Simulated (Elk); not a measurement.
# Sb (I4/mmm) in Elk: further runs, part 2 of 2

Elk 11.2.3 (patched build). Earlier steps stand in the parts before.

## (3) Single point, PBE (cell strained at random at fixed volume)

Input file elk.in:

```
tasks
  0

xctype
  20

rgkmax
  10.0

gmaxvr
  20.0

lmaxapw
  10

lmaxo
  10

nrmtscf
  1.5

nxlo
  2

lorbcnd
  .true.

nempty
  8

epspot
  1e-06

epsengy
  1e-05

maxscl
  120

stype
  3

swidth
  0.001837466

tforce
  .true.

sppath
  './'

avec
  -2.98119224996 2.98616789885 5.12461221709
  2.96118571948 -2.91826248028 5.07350646378
  3.03166683475 2.96873706507 -5.08513583835

atoms
  1
  'Sb.in'
  1
  0.0177470000 0.0046650000 0.0170070000   0.000 0.000 0.000

ngridk
  12 12 12
```

Input file Sb.in:

```
 'Sb'                                       : spsymb
 'antimony'                                 : spname
  -51.0000                                  : spzn
   221954.9021                              : spmass
  0.280056E-06    2.6000    44.3358    600    : rminsp, rmt, rmaxsp, nrmt
  17                                        : nstsp
   1   0   1   2.00000  T                   : nsp, lsp, ksp, occsp, spcore
   2   0   1   2.00000  T
   2   1   1   2.00000  T
   2   1   2   4.00000  T
   3   0   1   2.00000  T
   3   1   1   2.00000  T
   3   1   2   4.00000  T
   3   2   2   4.00000  T
   3   2   3   6.00000  T
   4   0   1   2.00000  T
   4   1   1   2.00000  T
   4   1   2   4.00000  T
   4   2   2   4.00000  F
   4   2   3   6.00000  F
   5   0   1   2.00000  F
   5   1   1   1.00000  F
   5   1   2   2.00000  F
   1                                        : apword
    0.1500   0  F                           : apwe0, apwdm, apwve
   0                                        : nlx
   5                                        : nlorb
   0   2                                    : lorbl, lorbord
    0.1500   0  F                           : lorbe0, lorbdm, lorbve
    0.1500   1  F
   1   2                                    : lorbl, lorbord
    0.1500   0  F                           : lorbe0, lorbdm, lorbve
    0.1500   1  F
   2   2                                    : lorbl, lorbord
    0.1500   0  F                           : lorbe0, lorbdm, lorbve
    0.1500   1  F
   2   2                                    : lorbl, lorbord
    0.1500   0  F                           : lorbe0, lorbdm, lorbve
   -1.2137   0  T
   0   2                                    : lorbl, lorbord
    0.1500   0  F                           : lorbe0, lorbdm, lorbve
   -0.4804   0  T
```

Potentials or basis: APW+lo converged.

Launch:

```sh
> OMP_NUM_THREADS=2 elk
```

INFO.OUT:

```text
┌─────────────────────────┐
│ Elk code version 11.2.3 │
└─────────────────────────┘

All units are atomic (Hartree, Bohr, etc.)

┌─────────────────────────────────────────────────┐
│ Ground-state run starting from atomic densities │
└─────────────────────────────────────────────────┘

Lattice vectors :
  -2.981192250       2.986167899       5.124612217
   2.961185719      -2.918262480       5.073506464
   3.031666835       2.968737065      -5.085135838

Reciprocal lattice vectors :
 -0.7671334988E-02   1.051154901      0.6090979044
   1.049755721     -0.1299644189E-01  0.6182581320
   1.039624110       1.046348393     -0.4927718116E-02

Unit cell volume      :    181.9476989
Brillouin zone volume :    1.363305032

Muffin-tin inner radius fraction :   0.1000000000E-01

Nuclei treated as point charges

Species : 1 (Sb)
 parameters loaded from : Sb.in
 name : antimony
 nuclear charge    :   -51.00000000
 electronic charge :    51.00000000
 atomic mass :    221954.9021
 muffin-tin radius :    2.600000000
 number of radial points in muffin-tin :    897
 inner part over the whole radius :   0.9971803578E-02
 number on inner part of muffin-tin    :    646
 approximate nuclear radius :   0.8886795689E-04
[... 168 lines left out ...]
 Coulomb                     :     -13154.443779787
 Coulomb potential           :     -10542.565740232
 nuclear-nuclear             :     -661.99854747843
 electron-nuclear            :     -14454.779601061
 Madelung                    :     -7883.1609096710
 xc potential                :     -222.85452631222
 exchange                    :     -167.97604683697
 correlation                 :     -2.7691997988488
 electron entropic           :    -0.18885107301751E-03
 total energy                :     -6483.6318802888
[... 9 lines left out ...]
Charges :
 core                        :    36.00000000
 valence                     :    15.00000000
 interstitial                :    2.115544317
 muffin-tins (core leakage)
  species : 1 (Sb)
   atom 1                    :    48.88445568     (  0.7736277859E-03)
 total in muffin-tins        :    48.88445568
 total calculated charge     :    50.99922636
 total charge                :    51.00000000
 error                       :   0.7736424788E-03

RMS change in Kohn-Sham potential (target) :   0.1095372969E-07 (  0.1000000000E-05)
Absolute change in total energy (target)   :   0.6510290405E-05 (  0.1000000000E-04)

Convergence targets achieved

┌──────────────────┐
│ Loop number : 16 │
└──────────────────┘

Energies :
 Fermi                       :     0.29274801624691
 sum of occupied eigenvalues :     -3923.8629314087
 electron kinetic            :      6841.5573349138
 core electron kinetic       :      6694.2611626337
 Coulomb                     :     -13154.443779805
 Coulomb potential           :     -10542.565740235
 nuclear-nuclear             :     -661.99854747843
 electron-nuclear            :     -14454.779601082
 Madelung                    :     -7883.1609096874
 xc potential                :     -222.85452608732
 exchange                    :     -167.97604683700
 correlation                 :     -2.7691997989988
 electron entropic           :    -0.18885106971649E-03
 total energy                :     -6483.6318803782
[... 9 lines left out ...]
Charges :
 core                        :    36.00000000
 valence                     :    15.00000000
 interstitial                :    2.115544322
 muffin-tins (core leakage)
  species : 1 (Sb)
   atom 1                    :    48.88445568     (  0.7736277873E-03)
 total in muffin-tins        :    48.88445568
 total calculated charge     :    50.99922636
 total charge                :    51.00000000
 error                       :   0.7736424801E-03

┌──────────────────────────────┐
│ Self-consistent loop stopped │
└──────────────────────────────┘

Warning : core states of species 1 leak from the muffin-tin :   0.7736277873E-03

Wrote STATE.OUT

Warning : forces can be off the total's slope at a low rgkmax or by a GGA

Forces :
 species :    1 (Sb)
  atom :    1
   Hellmann-Feynman          :     0.00000000    0.00000000    0.00000000
   IBS                       :     0.00000000    0.00000000    0.00000000
   total force               :     0.00000000    0.00000000    0.00000000
   total magnitude           :     0.00000000
```

stdout:

```text
┌─────────────────────────────────┐
│ Elk code version 11.2.3 started │
└─────────────────────────────────┘

Info(readinput): the functional depends on the density's gradient
 twice the muffin-tin radial points are taken where nrmtscf is not given

┌──────────────────┐
│ Current task : 0 │
└──────────────────┘

Info(findsymcrys): atomic basis shift (lattice) :
  0.9822530000      0.9953350000      0.9829930000
See GEOMETRY.OUT for new atomic positions

┌──────────────────┐
│ Elk code stopped │
└──────────────────┘
```

EQATOMS.OUT:

```text
Species :    1 (Sb)
 atom    1 is equivalent to atom(s)
   1
```

Run time: 4.3 min. Hardware: 2 threads of Arm Neoverse V2, shared host; peak memory 0.22 GiB.

What came out:

```yaml
Free_energy: -176428.6114 eV
Band_gap_on_the_k_mesh: none (metal or under the smearing width)
Density_of_states_at_the_Fermi_level: 0.62 states/eV per cell
```

Caveat: some core charge leaks from the spheres. Spin-orbit coupling is left out, which matters for the levels of Sb.

## (4) Single point, PBEsol

Input file elk.in:

```
tasks
  0
  33
  43
  53

xctype
  22

rgkmax
  10.0

gmaxvr
  20.0

lmaxapw
  10

lmaxo
  10

nrmtscf
  1.5

nxlo
  2

lorbcnd
  .true.

nempty
  8

epspot
  1e-06

epsengy
  1e-05

maxscl
  120

stype
  3

swidth
  0.001837466

tforce
  .true.

plot3d
  0 0 0
  1 0 0
  0 1 0
  0 0 1
  18 18 18

tshift
  .false.

sppath
  './'

avec
  -2.97922917053 2.97922917053 5.12482090200
  2.97922917053 -2.97922917053 5.12482090200
  2.97922917053 2.97922917053 -5.12482090200

atoms
  1
  'Sb.in'
  1
  0.0000000000 0.0000000000 0.0000000000   0.000 0.000 0.000

ngridk
  12 12 12
```

Sb.in is that of step 3.

Launch:

```sh
> OMP_NUM_THREADS=2 elk
```

It took 57 s on 2 threads of Arm Neoverse V2, shared host; peak memory 0.15 GiB.

Results (log left out):

```yaml
Free_energy: -176352.2214 eV
Band_gap_on_the_k_mesh: none (metal or under the smearing width)
Density_of_states_at_the_Fermi_level: 0.67 states/eV per cell
```

Levels at points of the mesh, in eV from the Fermi level:
```tsv
k point	band 4	band 5	band 6	band 7	band 8	band 9	band 10	band 11	band 12	band 13
(0.00, 0.00, 0.00)	-29.19	-29.13	-12.96	4.64	5.42	5.42	9.95	10.56	11.12	11.34
(0.50, 0.00, 0.00)	-29.14	-29.12	-9.13	-5.80	1.77	5.36	6.22	10.39	10.69	11.34
(0.50, 0.50, 0.00)	-29.15	-29.07	-6.66	-4.39	-1.01	0.59	3.47	4.42	15.63	15.75
(0.50, 0.50, 0.50)	-29.14	-29.12	-9.28	-5.67	2.11	2.11	6.04	6.16	21.19	21.28
```

Caveat: some core charge leaks from the spheres.

## (5) Single point, PBEsol (cell strained at random at fixed volume)

Input file elk.in:

```
tasks
  0

xctype
  22

rgkmax
  10.0

gmaxvr
  20.0

lmaxapw
  10

lmaxo
  10

nrmtscf
  1.5

nxlo
  2

lorbcnd
  .true.

nempty
  8

epspot
  1e-06

epsengy
  1e-05

maxscl
  120

stype
  3

swidth
  0.001837466

tforce
  .true.

sppath
  './'

avec
  -2.98119224996 2.98616789885 5.12461221709
  2.96118571948 -2.91826248028 5.07350646378
  3.03166683475 2.96873706507 -5.08513583835

atoms
  1
  'Sb.in'
  1
  0.0177470000 0.0046650000 0.0170070000   0.000 0.000 0.000

ngridk
  12 12 12
```

Sb.in is that of step 4.

Launch:

```sh
> OMP_NUM_THREADS=2 elk
```

Wall time 3.9 min (2 threads of Arm Neoverse V2, shared host); peak memory 0.22 GiB.

Results (log left out):

* Free energy: -176352.2224 eV
* Band gap on the k mesh: none (metal or under the smearing width)
* Density of states at the Fermi level: 0.62 states/eV per cell

Levels at points of the mesh, in eV from the Fermi level:
```csv
k point,band 5,band 6,band 7,band 8,band 9,band 10,band 11,band 12
"(0.00, 0.00, 0.00)",-29.13,-12.95,4.70,5.33,5.51,9.95,10.55,11.19
"(0.50, 0.00, 0.00)",-29.11,-9.16,-5.81,2.01,5.29,6.49,10.34,10.54
"(0.00, 0.50, 0.00)",-29.11,-9.14,-5.79,1.80,5.33,6.25,10.40,10.63
"(0.50, 0.50, 0.00)",-29.06,-6.61,-4.32,-1.05,0.44,3.40,4.33,15.68
"(0.00, 0.00, 0.50)",-29.06,-6.79,-4.50,-0.88,0.73,3.58,4.54,15.60
"(0.50, 0.00, 0.50)",-29.11,-9.19,-5.81,1.89,5.35,6.35,10.44,10.54
"(0.00, 0.50, 0.50)",-29.11,-9.01,-5.77,1.71,5.16,6.17,10.28,10.43
"(0.50, 0.50, 0.50)",-29.11,-9.20,-5.65,1.94,2.15,5.94,6.13,20.75
```

Caveat: some core charge leaks from the spheres. The run has no spin-orbit coupling, so splittings on Sb are missing.

## (6) Overview

| level | cell | tasks | tshift | gap on the mesh (eV) |
| --- | --- | --- | --- | --- |
| PBE | as given | [0, 33, 43, 53] | no | none |
| PBE | cell strained at random at fixed volume | [0] | - | none |
| PBEsol | as given | [0, 33, 43, 53] | no | none |
| PBEsol | cell strained at random at fixed volume | [0] | - | none |

Alike in all rows: task single point; potentials or basis APW+lo converged; no spin polarisation; k mesh 12 × 12 × 12; smearing fermi-dirac 0.05 eV; rgkmax 10.

Caveats: some core charge leaks from the spheres.

Compare energies only between runs with the same functional and basis.
